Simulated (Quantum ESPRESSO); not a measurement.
SrNbO3:

```
CELL_PARAMETERS angstrom
4.06969 0.00000 0.00000
0.00000 4.06969 0.00000
0.00000 0.00000 4.06969
ATOMIC_POSITIONS crystal
Nb 0.00000 0.00000 0.00000
Sr 0.50000 0.50000 0.50000
O 0.50000 0.00000 0.00000
O 0.00000 0.00000 0.50000
O 0.00000 0.50000 0.00000
```

The cell comes from a database or a generator and needn't be the stable form of this composition.

- Program: Quantum ESPRESSO 7.5
- Task: phonons
- Functional: LDA
- Potentials or basis: JTH 2.0 LDA
- Cutoff: 707 eV
- Density cutoff: 4245 eV
- k mesh: 7 × 7 × 7
- Occupations: cold, width 0.272 eV
- Spin: no spin polarisation
- Form of the LDA correlation: PW92
- Mixing beta: 0.5
- Most SCF iterations: 120
- SCF threshold: 1e-09 Ry

The cell and the atoms were relaxed first, to 12.59 Å³/atom (a = 3.978 Å, b = 3.978 Å, c = 3.978 Å, α = 90.00°, β = 90.00°, γ = 90.00°), and the response was taken there.

Q: Which optical modes does the crystal have at the zone centre, and which show in infrared and Raman spectra?

A: The optical modes are 3T1u + T2u. Infrared active: 3T1u. None is Raman active.

Optical modes at Γ, degenerate ones joined:
| cm⁻¹ | components | symmetry | active in |
| --- | --- | --- | --- |
| 94 | 3 | T1u | IR |
| 297 | 3 | T2u | silent |
| 370 | 3 | T1u | IR |
| 657 | 3 | T1u | IR |

Caveat: the mesh is thin for the phonons of a metal; an odd number of electrons without spin polarisation forces a metal; a magnetic or distorted state may lie lower.

Run time: a run of the LDA phonon calculation behind this took 47 min of wall time on one thread of Intel Xeon at 2.5 GHz (Skylake/Cascade Lake). The host was shared with other jobs.
